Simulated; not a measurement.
Theory: DFT PBE, scalar-relativistic, plane waves, PAW. All cells share a 420 eV cutoff and Γ-centred k meshes spaced at most about 0.3 Å⁻¹ (about 0.25 or finer for metals, 2π included). No spin polarisation.

All energies are static (0 K, no zero-point motion).

Two relaxed structures of WCl2:

A.

```cif
data_structure
_symmetry_space_group_name_H-M 'P-1'
_symmetry_Int_Tables_number 2
_cell_length_a 3.1449
_cell_length_b 5.7137
_cell_length_c 8.1751
_cell_angle_alpha 85.608
_cell_angle_beta 87.005
_cell_angle_gamma 74.120
_cell_volume 140.80
loop_
_atom_site_label
_atom_site_type_symbol
_atom_site_symmetry_multiplicity
_atom_site_Wyckoff_symbol
_atom_site_fract_x
_atom_site_fract_y
_atom_site_fract_z
_atom_site_occupancy
W1 W 2 i 0.64936 0.71311 0.95596 1
Cl1 Cl 2 i 0.87113 0.18318 0.26965 1
Cl2 Cl 2 i 0.86240 0.32458 0.81907 1
```

B.

```cif
data_structure
_symmetry_space_group_name_H-M 'Cmce'
_symmetry_Int_Tables_number 64
_cell_length_a 15.8799
_cell_length_b 11.6069
_cell_length_c 11.6074
_cell_angle_alpha 90.000
_cell_angle_beta 90.000
_cell_angle_gamma 90.000
_cell_volume 2139.44
loop_
_atom_site_label
_atom_site_type_symbol
_atom_site_symmetry_multiplicity
_atom_site_Wyckoff_symbol
_atom_site_fract_x
_atom_site_fract_y
_atom_site_fract_z
_atom_site_occupancy
W1 W 8 d 0.11735 0.00000 0.00000 1
W2 W 8 f 0.50000 0.92868 0.35711 1
W3 W 8 f 0.50000 0.64290 0.07131 1
Cl1 Cl 8 d 0.26806 0.00000 0.00000 1
Cl2 Cl 16 g 0.11092 0.06902 0.20547 1
Cl3 Cl 8 f 0.50000 0.84391 0.15610 1
Cl4 Cl 16 g 0.38907 0.29454 0.06901 1
```

Question: Which is lower in energy, and by how much?

Answer: B is lower, by 0.49 eV/atom. A has space group P-1 (No. 2), 23.5 Å³/atom and no gap on its mesh; B has space group Cmce (No. 64), 29.7 Å³/atom and a gap of 2.85 eV. Counting Cl atoms around W (those within 1.25 times the shortest such distance or 1.15 times the sum of covalent radii), A and B both have W 5. Origin: A, invented, then shaken at random and relaxed again; B, reached from a Materials Project cell.

Weakly bound directions are ill-defined at this level, which has no dispersion term (P-1, Cmce), and this can change margins and order among such cells. Spin–orbit coupling, which can matter for W, is left out. Kohn–Sham gaps at this level usually fall short of measured ones. Cells relaxed within their symmetry can be saddle points.
